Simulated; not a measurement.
SnAu5: a faulty run and its cure

Someone meant to compute SnAu5 with PBEsol, plane waves and PAW and wrote this input.

```yaml
crystal:
  lattice:
    - [2.5459997064, 1.4699336158, 4.77767]
    - [-2.5459997064, 1.4699336158, 4.77767]
    - [0.0, -2.9398672317, 4.77767]
  atoms:
    - { symbol: Sn, position: [0.0, 0.0, 0.0] }
    - { symbol: Au, position: [0.6693, 0.6693, 0.6693] }
    - { symbol: Au, position: [0.3307, 0.3307, 0.3307] }
    - { symbol: Au, position: [0.5, 0.17365, 0.82635] }
    - { symbol: Au, position: [0.82635, 0.5, 0.17365] }
    - { symbol: Au, position: [0.17365, 0.82635, 0.5] }
basis:
  ecutwfc: 420
kpoints:
  mp_grid: { grid: [12, 12, 12] }
hamiltonian:
  xc: pbesol
scf:
  occupations: { method: gaussian, width: 0.1 }
  n_extra_bands: 0
output:
  forces: true
  stress: true
  eigenvalues: true
```

Command:

```bash
dft run input.yaml --threads 1 --pin off --max-ram 2560MiB --backend cpu --events-out ev --progress --plain --runs-dir out
```

Output, shortened:

```text
Error: inconsistent input (scf.n_extra_bands, scf.occupations.method): n_bands = 55 leaves no empty band above the 55 bands per channel that the deck's 109 electrons occupy, and the occupations search for the Fermi level (a smearing at a finite width, or tetrahedra): a level found among occupied bands alone can fill a metal as an insulator …
```

Task: What is the cause?
A. Lattice vectors converted from bohr twice
B. No spin polarisation on a magnet
C. No empty bands beside a smearing
D. An atom left out of the cell, with fixed occupations
E. Two atoms' positions swapped

Result: C. A smearing spreads electrons over states above the Fermi level, and these must be among the bands solved. The cure is more bands.

Mended input, as a difference:

```diff
 scf:
-  n_extra_bands: 0
```

The mended run converges, with a largest force of 0.079 eV/Å, a pressure of -0.03 GPa.

The mended run took 3.7 min on 1 thread of AMD EPYC 7R43 64-Core Processor (Zen 3), on a shared host, peak memory 1.1 GiB.